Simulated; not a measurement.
# Gradients around a point defect in ZnS with Ga replacing Zn

Defect: Ga replacing Zn, cell charge +1, 54 atoms; a supercell of ZnS (zinc blende type, F-43m) built from a COD entry, with the ions relaxed around the defect (PBE).

Space group F-43m (No. 216); a = 16.2435 Å.

```
site  Wyckoff  site symmetry       x       y       z
  Ga       4a           -43m  0.0000  0.0000  0.0000
 Zn2      48h            ..m  0.1679  0.0020  0.1679
 Zn5      16e            .3m  0.3337  0.8337  0.1663
 Zn9      16e            .3m  0.6669  0.6669  0.3331
Zn15      24f           2.mm  0.5000  0.6659  0.5000
 S28      16e            .3m  0.0824  0.9176  0.0824
 S29      24g           2.mm  0.2500  0.9164  0.2500
 S33      48h            ..m  0.5832  0.7497  0.4168
 S41      16e            .3m  0.4167  0.5833  0.4167
 S54       4c           -43m  0.7500  0.2500  0.7500
```

One atom of each set is listed; the run and its k-mesh use a cell of 54 atoms with edges of 11.49, 11.49, 11.49 Å.

The numbers come from a DFT calculation (PBE, plane waves and PAW (field gradients read without the response of the frozen cores, which leaves them typically 4 to 6 % off), scalar-relativistic, 420 eV cutoff, Γ-centred 3×3×3 k-points, Fermi–Dirac smearing 0.01 eV, cell charge +1).

V_zz is the principal component of the electric field gradient with the largest magnitude, η = (V_xx − V_yy)/V_zz and C_Q = eQV_zz/h.

Moments used: Q(69Ga) = 171.0 mb; Q(33S) = -69.40 mb; Q(67Zn) = 122.0 mb.

Q: What gradients do the nuclei at and around the defect feel?

A: The run is not spin-polarised.

```
site  atoms alike  distance (Å)  to the next image (Å)  V_zz (10²¹ V/m²)     η  C_Q (MHz)
  Ga            1          0.00                  11.49              0.00     –          0
 S28            4          2.32                   9.68              6.03  0.00      -10.1
 Zn2           12          3.86                   7.63              2.06  0.35       6.08
 S33           12          4.49                   8.01              0.33  0.91     -0.554
Zn15            6          5.43                   8.56             -0.32  0.98     -0.959
 S29            6          5.90                   5.90              0.69  0.69      -1.16
 Zn9            4          6.63                   6.63             -0.28  0.00     -0.812
 Zn5            4          6.63                   6.63             -0.40  0.00      -1.17
 S54            1          7.03                   7.03              0.00     –          0
 S41            4          7.03                   7.03             0.067  0.00     -0.113
```

In the pure host every site is cubic and has no gradient, so all of these come from the defect and its images.

The impurity has 4 S at 2.32 Å.

The defect repeats with the cell of 54 atoms, so it feels its images. S29, Zn9, Zn5, S54 and S41 lie about as near to a second image as to the first, so V_zz and η there (zeros too) aren't those beside a lone defect. The relaxation keeps the site symmetry -43m of the start, so the impurity can't leave its site; a start off the site could end lower. A uniform background compensates the cell's charge. Where η is near 1 the sign of V_zz means little.

Timing: the run behind this (54 atoms in its input) took 2.6 min of wall time on 4 threads of Intel Xeon Platinum 8259CL (Skylake/Cascade Lake), with a peak memory of 6.3 GiB. Launch command: `dft run input.yaml --threads 4 --pin off --max-ram 8192MiB --backend cpu --events-out ev --progress --plain --runs-dir out`. The machine was shared with other jobs. The program was a development build.
